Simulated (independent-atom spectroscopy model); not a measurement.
## Electron backscattering and penetration of CdGa₂O₄

Material: CdGa₂O₄, density 6.514 g/cm³ (from a DFT-relaxed cell). Simulated by single-scattering Monte Carlo in a thick homogeneous target (6000 tracks per energy, so values carry statistical noise): Dirac partial-wave elastic cross sections of free atoms and continuous slowing down by the Joy-Luo formula, without straggling or secondary electrons. Tracks are followed down to 3 % of the beam energy or 100 eV, whichever is larger.

Beam tilt 45° from the normal.

```tsv
beam (keV)	backscatter coefficient	mean exit energy / beam energy	depth holding 99 % of tracks (nm)	median deposition depth (nm)	radius holding 90 % of exits (nm)
7	0.39	0.72	240	66	150
15	0.41	0.74	820	230	510
30	0.40	0.74	2600	750	1700
```

Run: 1.1 s of CPU time on 1 thread of Intel(R) Xeon(R) Processor @ 2.60GHz (shared host), peak memory 0.87 GiB.
